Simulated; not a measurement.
Crystal: CuO.

```
Cu O
1.0
     1.99097   -2.15355    0.00000
     1.99097    2.15355    0.00000
     0.00000    0.00000    5.15593
Cu O
2 2
Direct
  0.50000 0.00000 0.00000
  0.00000 0.50000 0.50000
  0.50000 0.50000 0.25000
  0.50000 0.50000 0.75000
```

Measurements of this composition are mostly on another form, of space group No. 15.

Base run:

| Quantity | Value |
| --- | --- |
| Program | unnamed code |
| Functional | LDA |
| Potentials or basis | built-in PAW |
| Cutoff | 420 eV |
| Density cutoff | 1680 eV |
| k mesh | 9 × 9 × 5 |
| Occupations | fermi-dirac, width 0.05 eV |
| Spin | no spin polarisation |
| Hubbard terms | Cu d U = 4.5 eV |

Its results: band gap on the k mesh none (metal or under the smearing width); pressure -9.8 GPa.

Task: The run is repeated on the same cell with these changes: functional from LDA to r2SCAN; cutoff from 420 eV to 500 eV; density cutoff from 1680 eV to 2000 eV. What comes out?

Result: Band gap on the k mesh none (metal or under the smearing width); pressure -2.7 GPa.

Caveats: the run has no spin polarisation; U without spin polarisation on a metal has little footing; the PAW data sets come from PBE, with cores solved anew for the run's functional, which leaves a small shift of forces and pressure.

Not every run made on this cell is shown here.

Wall-clock times with 4 atoms in the input: LDA+U band structure, 8.9 s on 2 threads of Arm Neoverse V1; r2SCAN+U band structure, 16 s on 2 threads of Arm Neoverse V2. Launch command: `dft run input.yaml --threads 2 --pin off --max-ram 5632MiB --backend cpu --events-out ev --progress --plain --runs-dir out`. This isn't a like-for-like benchmark. The hosts were shared, so the times are rough. The program was a development build.
